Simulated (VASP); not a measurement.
Input of a VASP 6.6.1 run:

File INCAR:

```
PREC = Accurate
ENCUT = 600
EDIFF = 1E-7
ISMEAR = 0
SIGMA = 0.03
LREAL = F
LASPH = T
NELM = 80
ALGO = Normal
ISIF = 3
LWAVE = F
LCHARG = F
GGA = PE
IVDW = 12
IBRION = 2
NSW = 90
EDIFFG = -0.005
KPAR = 2
```

File KPOINTS:

```
Automatic mesh
0
Gamma
  9 9 3
```

POSCAR

```
TaS2                                    
1.0
    3.2977033807     -0.0000000000     -0.0000000000
   -1.6488516904      2.8558949037      0.0000000000
   -0.0000000000      0.0000000000     11.7276584473
  Ta              S             
     2     4
Direct
     1.0000000000000000    0.0000000000000000    0.2500000000000000
     0.0000000000000000    1.0000000000000000    0.7500000000000000
     0.3333333300000021    0.6666666699999979    0.1162874845712367
     0.6666666699999979    0.3333333300000021    0.6162874845712367
     0.3333333300000021    0.6666666699999979    0.3837125154287633
     0.6666666699999979    0.3333333300000021    0.8837125154287633
```

Potentials or basis: VASP PAW PBE potentials, release 64 (Ta_pv, S).

Command:

```sh
$ cat potpaw_PBE.64/Ta_pv/POTCAR potpaw_PBE.64/S/POTCAR > POTCAR
$ mpirun -np 2 vasp_std > vasp.out
```

**Question.** Estimate the band gap on the k mesh.

**Answer.** None (metal or under the smearing width).

**Question.** Predict the relaxed volume.

**Answer.** 18.42 Å³/atom.

Forces in eV/Å, atoms in the order of the input:
```
Ta   0.000  0.000  0.000
Ta   0.000  0.000  0.000
S    0.000  0.000 -0.003
S    0.000  0.000 -0.003
S    0.000  0.000  0.003
S    0.000  0.000  0.003
```

Caveat: pairwise dispersion overbinds metals, which lowers pressure and volume. The run has no spin-orbit coupling, so splittings on Ta are missing.

The PBE+D3(BJ) cell relaxation behind this (6 atoms in its input) took 36 s (wall time) on 2 MPI ranks of Intel Xeon 6975P-C (Granite Rapids). The host was shared with other jobs, which can slow a run.
